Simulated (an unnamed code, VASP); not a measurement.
This is a calculation of AlAs for VASP 6.6.1.

File INCAR:

```
PREC = Accurate
ENCUT = 520
EDIFF = 1E-7
ISMEAR = -1
SIGMA = 0.05
LREAL = F
LASPH = T
NELM = 100
ALGO = Normal
ISIF = 2
LWAVE = F
LCHARG = F
GGA = PE
NBANDS = 11
```

The input KPOINTS:

```
Automatic mesh
0
Gamma
  9 9 9
```

Contents of POSCAR:

```
AlAs
1.0
    0.0000000000      2.6126616662      2.6126616662
    2.6126616662      0.0000000000      2.6126616662
    2.6126616662      2.6126616662      0.0000000000
As Al
1 1
Direct
    0.0000000000      0.0000000000      0.0000000000
    0.5000000000      0.5000000000      0.5000000000
```

Potentials or basis: VASP PAW PBE potentials, release 64 (As, Al).

Command:

```bash
$ cat potpaw_PBE.64/As/POTCAR potpaw_PBE.64/Al/POTCAR > POTCAR
$ mpirun -np 1 vasp_std > vasp.out
```

Question: Set up the same calculation for the unnamed code. Potentials there: unnamed-code PAW.

Answer: As run (the cutoff follows the program's own potentials):

input.yaml

```yaml
crystal:
  lattice:
    - [0.0, 2.6126616662, 2.6126616662]
    - [2.6126616662, 0.0, 2.6126616662]
    - [2.6126616662, 2.6126616662, 0.0]
  atoms:
    - { symbol: As, position: [0.0, 0.0, 0.0] }
    - { symbol: Al, position: [0.5, 0.5, 0.5] }
hamiltonian:
  xc: pbe
  pseudopotentials: { kind: paw }
kpoints:
  mp_grid: { grid: [9, 9, 9] }
scf:
  occupations: { method: fermi_dirac, width: 0.05 }
output:
  forces: true
  stress: true
  eigenvalues: true
```

Potentials or basis: unnamed-code PAW.

Command:

```bash
$ dft run input.yaml --threads 2 --pin off --max-ram 5120MiB --backend cpu --events-out ev --progress --plain --runs-dir out
```

Both were run:

|  | VASP | unnamed code | unnamed code less VASP |
| --- | --- | --- | --- |
| gap on the k mesh at the Fermi level (eV) | none | none | - |
| pressure (GPa) | 4.1 | 3.8 | -0.26 |

A gap of «none» marks a metal or a gap that the smearing closes. The two sets of potentials don't hold the same shells in valence.

How long it took:

- unnamed code: 0.77 s of wall time on 2 threads of an Arm Neoverse V1, started by `dft run input.yaml --threads 2 --pin off --max-ram 5120MiB --backend cpu --events-out ev --progress --plain --runs-dir out`.

Each run was timed once on a shared host, so it is rough. A run may also have computed things that aren't shown. The unnamed code was a development build.
